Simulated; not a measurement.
Na2Te (Fm-3m), a vibration from a frozen displacement

Theory: DFT r2SCAN, scalar-relativistic, plane waves, PAW. The runs took a 500 eV cutoff, a Γ-centred 6×6×6 mesh and Gaussian smearing (0.05 eV). Spin–orbit coupling is left out, which matters for the heavy elements here. No spin polarisation. Energies are free energies at this smearing, counted from the undisturbed cell; pressure is positive in compression.

Zero of the scan (as given, not relaxed at this level; it stands at -0.3 GPa, and it needn't be the usual structure):

```
Na Te
1.0
     0.00000    3.65700    3.65700
     3.65700    0.00000    3.65700
     3.65700    3.65700    0.00000
Na Te
2 1
Cartesian
  1.8285 1.8285 1.8285
  5.4855 5.4855 5.4855
  0.0000 0.0000 0.0000
```

Every Na atom is moved by x along the Cartesian unit vector (0.707, 0.707, 0.000); the cell and all other atoms stay fixed. The cell's volume is 97.81 Å³; the moved atoms weigh 45.980 u together and the others 127.600 u. Some rows repeat others by symmetry and weren't run.

| x (Å) | ΔE (meV/cell) | total force on the moved atoms along the move (eV/Å) | pressure (GPa) |
| --- | --- | --- | --- |
| -0.3000 | 108.85 | 0.7611 | 0.2852 |
| -0.2625 | 82.38 | 0.6517 | 0.1485 |
| -0.2250 | 59.91 | 0.5476 | 0.0308 |
| -0.1875 | 41.25 | 0.4486 | -0.0680 |
| -0.1500 | 26.21 | 0.3538 | -0.1484 |
| -0.1125 | 14.66 | 0.2625 | -0.2107 |
| -0.0750 | 6.49 | 0.1737 | -0.2550 |
| -0.0375 | 1.62 | 0.0865 | -0.2815 |
| 0.0000 | 0.00 | 0.0000 | -0.2904 |
| 0.0375 | 1.62 | -0.0865 | -0.2815 |
| 0.0750 | 6.49 | -0.1737 | -0.2550 |
| 0.1125 | 14.66 | -0.2625 | -0.2107 |
| 0.1500 | 26.21 | -0.3538 | -0.1484 |
| 0.1875 | 41.25 | -0.4486 | -0.0680 |
| 0.2250 | 59.91 | -0.5476 | 0.0308 |
| 0.2625 | 82.38 | -0.6517 | 0.1485 |
| 0.3000 | 108.85 | -0.7611 | 0.2852 |

**Question.** What frequency belongs to this motion?

**Answer.** The force constant is k = −dF/dx = 2.308 eV/Å², from the parabola through x = -0.0375, 0 and 0.0375. In every cell the moved atoms swing against the rest, so the mass is μ = m₁m₂/(m₁ + m₂) = 33.800 u, and ν̃ = 521.5 cm⁻¹ × √(|k|/μ) = 136 cm⁻¹. To first order in x, and within 1 %, the force on every atom lies along the move and, within each of the two groups, in proportion to the atom's mass, so this is itself a mode at the zone centre of this cell, taken without macroscopic field (the transverse frequency in a polar insulator).

**Question.** How far does the harmonic law reach?

**Answer.** At x = -0.300 Å, kx²/2 = 103.86 meV against the computed 108.85 meV (+4.8 %): the well is still close to harmonic there.

**Question.** The pressure changes with x². What does that say about the frequency under compression?

**Answer.** With E = k(V)x²/2, k ∝ V^(−2γ) and x scaling with the cell as V^(1/3), P − P0 = −∂E/∂V = (2γ − 2/3) ΔE/V. At x = 0.0750 Å, V(P − P0) = 97.81 × 0.03534 / 160.2 eV = 21.58 meV and ΔE = 6.49 meV, so γ = 1/3 + V(P − P0)/(2ΔE) = 2.00. This is the Grüneisen parameter of the motion under uniform scaling of the cell: shrinking the cell evenly by 1 % in volume raises the frequency by about 2.00 %.

Cost: 9 of the runs behind this (r2SCAN single point; inputs of 3 atoms) took 5.5 to 20 s of wall time each (median 16 s), on one thread of Arm Neoverse V2. Launch command: `dft run input.yaml --threads 1 --pin off --max-ram 2560MiB --backend cpu --events-out ev --progress --plain --runs-dir out`. The hosts were shared with other jobs. The program was a development build.
